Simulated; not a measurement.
Density of states of NbIr

```cif
data_structure
_symmetry_space_group_name_H-M 'P 1'
_symmetry_Int_Tables_number 1
_cell_length_a 2.8782
_cell_length_b 2.8782
_cell_length_c 3.8742
_cell_angle_alpha 90.000
_cell_angle_beta 90.000
_cell_angle_gamma 90.000
_cell_volume 32.09
loop_
_atom_site_label
_atom_site_type_symbol
_atom_site_fract_x
_atom_site_fract_y
_atom_site_fract_z
_atom_site_occupancy
Nb1 Nb 0.50000 0.50000 0.50000 1
Ir1 Ir 0.00000 0.00000 0.00000 1
```

The runs use the primitive cell with vectors (2.878, 0.000, 0.000), (0.000, 2.878, 0.000), (0.000, 0.000, 3.874) Å, to which the k mesh refers.

The cell is the one relaxed in the Materials Project (mp-1359), not relaxed further here; entries there can be hypothetical.

No spin–orbit coupling, which matters for the heavy atoms here.

Computed with DFT, PBEsol, all-electron LAPW, scalar-relativistic.

Settings: a Γ-centred 14×14×11 k mesh, Fermi–Dirac smearing of 0.05 eV, basis error target 0.25 meV/atom, no spin polarisation.

States per eV and cell, averaged over 0.4 eV, from -8.2 to 5.6 eV, with energies (bin centres) from the Fermi level; empty bins are left out. The partial columns, the largest 5 alone, are projections on Löwdin-orthogonalised atomic shells (those that the program's projection atoms carry: the occupied ones and, for some elements, an empty d or f shell; other empty shells have no column), summed over atoms of an element. Weights on diffuse s and p shells depend on that basis and aren't pure angular character.

```tsv
E (eV)	total	Ir 5d	Nb 4d	Ir 6s	Nb 5s	Nb 4p
-8.1	0.06	0.00	0.00	0.02	0.03	0.00
-7.7	0.12	0.00	0.00	0.05	0.05	0.00
-7.3	0.16	0.00	0.01	0.07	0.07	0.00
-6.9	0.22	0.01	0.01	0.10	0.08	0.00
-6.5	0.33	0.03	0.03	0.15	0.10	0.01
-6.1	0.77	0.16	0.18	0.30	0.11	0.01
-5.7	0.98	0.28	0.30	0.28	0.10	0.01
-5.3	1.57	0.65	0.50	0.26	0.12	0.01
-4.9	2.49	1.34	0.77	0.20	0.15	0.01
-4.5	3.17	1.98	0.86	0.06	0.22	0.01
-4.1	2.41	1.59	0.62	0.04	0.12	0.01
-3.7	2.25	1.61	0.53	0.03	0.03	0.02
-3.3	2.25	1.58	0.52	0.05	0.04	0.01
-2.9	2.51	1.81	0.51	0.09	0.04	0.01
-2.5	2.75	1.91	0.64	0.10	0.05	0.01
-2.1	3.05	2.17	0.67	0.09	0.06	0.01
-1.7	2.17	1.33	0.62	0.07	0.08	0.01
-1.3	1.81	0.92	0.64	0.05	0.11	0.01
-0.9	2.25	0.93	1.06	0.04	0.12	0.01
-0.5	2.48	0.93	1.30	0.04	0.09	0.01
-0.1	1.67	0.49	0.97	0.03	0.09	0.01
0.3	1.47	0.37	0.94	0.02	0.06	0.00
0.7	0.96	0.26	0.62	0.01	0.02	0.00
1.1	0.93	0.36	0.52	0.01	0.03	0.00
1.5	2.61	0.82	1.63	0.02	0.09	0.00
1.9	2.36	0.73	1.43	0.05	0.06	0.00
2.3	1.84	0.43	1.24	0.06	0.04	0.00
2.7	1.78	0.36	1.18	0.13	0.04	0.00
3.1	1.46	0.25	1.03	0.08	0.04	0.00
3.5	1.86	0.36	1.32	0.07	0.04	0.00
3.9	2.07	0.41	1.48	0.06	0.05	0.00
4.3	1.13	0.20	0.74	0.06	0.06	0.00
4.7	0.64	0.09	0.33	0.06	0.06	0.00
5.1	0.55	0.07	0.24	0.06	0.06	0.00
5.5	0.51	0.05	0.17	0.07	0.07	0.00
```

(1) Which of the resolved shells contributes most within 0.3 eV of the Fermi level?

(2) Where is the centre of the filled Ir 5d states between -14 eV and the top of the filled states?

Results:

(1) Nb 4d, with 60 % of all states there; Ir 5d follows with 28 %.

(2) -3.02 eV from the Fermi level.

Timing: the run behind this (2 atoms in its input) needed 2.6 min (wall time) on one thread of Arm Neoverse V1. The command was `dft run input.yaml --threads 1 --pin off --max-ram 2048MiB --backend cpu --events-out ev --progress --plain --runs-dir out`. The host was shared with other jobs. The program was a development build.
